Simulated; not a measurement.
YbAl3:

```xyz
4
Lattice="4.2921 0.0000 0.0000 0.0000 4.2921 0.0000 0.0000 0.0000 4.2921" Properties=species:S:1:pos:R:3 pbc="T T T"
Yb    0.0000    0.0000    0.0000
Al    2.1460    0.0000    2.1460
Al    2.1460    2.1460    0.0000
Al    0.0000    2.1460    2.1460
```

The cell comes from a database or a generator and needn't be the stable form of this composition.

| Item | Value |
| --- | --- |
| Program | unnamed code |
| Task | relaxation of cell and atoms |
| Functional | PBEsol |
| Dispersion | D3(BJ) |
| Potentials or basis | built-in PAW |
| Cutoff | 420 eV (not typed: the program's choice for these potentials) |
| k mesh | 6 × 6 × 6 |
| Occupations | fermi-dirac, width 0.05 eV |
| Spin | collinear spin, ferromagnetic start |
| Starting moments | [1.0, 0.0, 0.0, 0.0] μB |

At the start: volume 19.77 Å³/atom.

Question: How do energy, volume and symmetry change on relaxing?

Answer: It ends after 7 steps and the volume is 17.49 Å³/atom (-11.5 %); space group Pm-3m (No. 221, to 0.05 Å); moment 0.00 μB per cell.

The path:
| step | energy change (eV) | largest force (eV/Å) | volume (Å³) |
| --- | --- | --- | --- |
| 1 | 0.0000 | 0.0000 | 79.07 |
| 2 | -0.2360 | 0.0000 | 68.06 |
| 3 | -0.2493 | 0.0000 | 70.41 |
| 4 | -0.2501 | 0.0000 | 70.01 |
| 5 | -0.2488 | 0.0000 | 70.01 |
| 6 | -0.2488 | 0.0000 | 69.97 |
| 7 | -0.2488 | 0.0000 | 69.97 |

Final structure:
```
CELL_PARAMETERS angstrom
4.12067 0.00000 0.00000
0.00000 4.12067 0.00000
0.00000 0.00000 4.12067
ATOMIC_POSITIONS crystal
Yb 0.00000 0.00000 0.00000
Al 0.50000 0.00000 0.50000
Al 0.50000 0.50000 0.00000
Al 0.00000 0.50000 0.50000
```

Caveat: the plane-wave basis is chosen anew once the cell has moved, so the energies of steps on either side of that aren't comparable; without U or exact exchange the f levels are misplaced, which can close gaps and shift moments and volumes; the PAW data sets come from PBE, with cores solved anew for the run's functional, which leaves a small shift of forces and pressure; the starting moments weren't kept.

Time and hardware: the PBEsol+D3(BJ) cell relaxation behind this (4 atoms in its input) took 6.2 s of wall time on 2 threads of AMD EPYC 9R45 (Zen 5), with a peak memory of 0.46 GiB. Command: `dft run input.yaml --threads 2 --pin off --max-ram 5632MiB --backend cpu --events-out ev --progress --plain --runs-dir out`. The host was shared, so the time is rough. The program was a development build.
